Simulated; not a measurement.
# Two runs on Pt

The cell comes from COD entry 9012957, which wasn't checked; take it as a given geometry. It is an old determination, and later ones may differ.

First run: DFT, PBEsol, all-electron LAPW, scalar-relativistic.

Command: `dft run input.yaml --threads 1 --pin off --max-ram 2048MiB --backend cpu --events-out ev --progress --plain --runs-dir out` The run took 30 s on 1 thread of Arm Neoverse V1, on a shared host, peak memory 0.48 GiB.

```yaml
crystal:
  lattice:
    - [0.0, 1.9579, 1.9579]
    - [1.9579, 0.0, 1.9579]
    - [1.9579, 1.9579, 0.0]
  atoms:
    - { symbol: Pt, position: [0.0, 0.0, 0.0] }
kpoints:
  mp_grid: { grid: [18, 18, 18] }
  band_path:
    path:
      - [0.0, 0.0, 0.0]
      - [0.5, 0.0, 0.5]
      - [0.625, 0.25, 0.625]
      - [0.375, 0.375, 0.75]
      - [0.0, 0.0, 0.0]
      - [0.5, 0.5, 0.5]
      - [0.5, 0.25, 0.75]
      - [0.5, 0.0, 0.5]
    npoints: 5
scf:
  occupations: { method: fermi_dirac, width: 0.03 }
hamiltonian:
  xc: pbesol
  pseudopotentials: { kind: all_electron, lapw: { basis_error: 0.00025 } }
output:
  forces: true
  stress: true
  eigenvalues: true
```

Result: converged; pressure 0.42 GPa; no gap on the k mesh; 8 SCF iterations.

No spin–orbit coupling, which matters for the heavy atoms here.

The input is then changed:

```diff
@@ -20,5 +20,6 @@
     npoints: 5
 scf:
-  occupations: { method: fermi_dirac, width: 0.03 }
+  occupations: { method: gaussian, width: 0.2 }
+  mixing: { algorithm: broyden, beta: 0.1 }
 hamiltonian:
   xc: pbesol
```

Task: Predict the outcome of the changed run.

Result: It converged; pressure 0.71 GPa; no gap on the k mesh; 12 SCF iterations.
